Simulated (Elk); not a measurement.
An Elk run on LiPt with settings drawn from a wide range, so not all are converged; totals and levels move with the basis, and no second program has checked them. These are results of Elk 11.2.3 with local patches, DFT, revPBE, all-electron APW+lo, Dirac cores, scalar-relativistic bands, not measurements. Elk's input is in atomic units.

Command: `OMP_NUM_THREADS=1 elk` The run took 110 s on 1 thread of Arm Neoverse V1, with other jobs on the host, peak memory 0.07 GiB.

```
tasks
  0
  110
  115
  21

xctype
  21

rgkmax
  6.5

gmaxvr
  18

lmaxapw
  8

lmaxo
  6

lmaxi
  3

nrmtscf
  2

nempty
  6

epspot
  1e-05

epsengy
  0.0001

maxscl
  60

swidth
  0.0005

stype
  1

lradstp
  4

mixtype
  1

hmaxvr
  6

tforce
  .true.

lorbcnd
  .true.

autolinengy
  .true.

sppath
  './'

avec
  5.11957090489 0.00000000000 0.00000000000
  -2.55978545244 4.43367846009 0.00000000000
  0.00000000000 0.00000000000 7.77452314725

atoms
  2
  'Li.in'
  1
  0.000000000000 0.000000000000 0.500000000000   0.000 0.000 0.000
  'Pt.in'
  1
  0.666666666667 0.333333333333 0.000000000000   0.000 0.000 0.000

ngridk
  7 7 4

plot1d
  9 30
  0.0000000000 0.0000000000 0.0000000000
  0.5000000000 -0.0000000000 0.0000000000
  0.3333333333 0.3333333333 0.0000000000
  0.0000000000 0.0000000000 0.0000000000
  0.0000000000 0.0000000000 0.5000000000
  0.5000000000 -0.0000000000 0.5000000000
  0.3333333333 0.3333333333 0.5000000000
  0.0000000000 0.0000000000 0.5000000000
  0.5000000000 -0.0000000000 0.5000000000
```

Muffin-tin radii in the species files: Li 1.39, Pt 2.15 bohr.

Structure from Materials Project entry mp-11807 (possibly hypothetical), not relaxed further. The listed cell was then made from it by scaling, straining or moving an atom.

What does the run give?

It did not converge (60 SCF iterations).
```
Warning(gndstate): failed to reach self-consistency after 60 loops
```
